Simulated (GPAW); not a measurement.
Crystal: Bi.

```
CELL_PARAMETERS angstrom
-1.98143 1.98143 1.98143
1.98143 -1.98143 1.98143
1.98143 1.98143 -1.98143
ATOMIC_POSITIONS crystal
Bi 0.00000 0.00000 0.00000
```

This isn't the form of Bi at room conditions, which is rhombohedral.

* Program: GPAW 26.7.0
* Task: relaxation of cell and atoms
* Functional: PBEsol
* Dispersion: D4
* Potentials or basis: PAW data sets generated in the run's folder for this functional
* Cutoff: 600 eV
* Basis: pw
* k mesh: 9 × 9 × 9
* Occupations: fermi-dirac, width 0.05 eV
* Spin: no spin polarisation

At the start: pressure -3.7 GPa; volume 31.12 Å³/atom.

Problem. How do energy, volume and symmetry change on relaxing?

Solution. Over 3 steps the energy falls by 23.8 meV/atom and the volume is 29.04 Å³/atom (-6.7 %); space group Im-3m (No. 229, to 0.05 Å).

Step by step:
| step | energy change (eV) | largest force (eV/Å) | pressure (GPa) | volume (Å³) |
| --- | --- | --- | --- | --- |
| 1 | 0.0000 | 0.0000 | -3.71 | 31.12 |
| 2 | -0.0170 | 0.0000 | -2.12 | 30.17 |
| 3 | -0.0238 | 0.0000 | 0.11 | 29.04 |

Final structure:
```
CELL_PARAMETERS angstrom
-1.93625 1.93625 1.93625
1.93625 -1.93625 1.93625
1.93625 1.93625 -1.93625
ATOMIC_POSITIONS crystal
Bi 0.00000 0.00000 0.00000
```

Caveat: the real-space grid changes only in steps as the cell moves; pairwise dispersion overbinds metals, which lowers pressure and volume.

Run time: the PBEsol+D4 cell relaxation behind this took 27 s on one thread of Intel Xeon Platinum 8488C (Sapphire Rapids). The host was shared with other jobs.
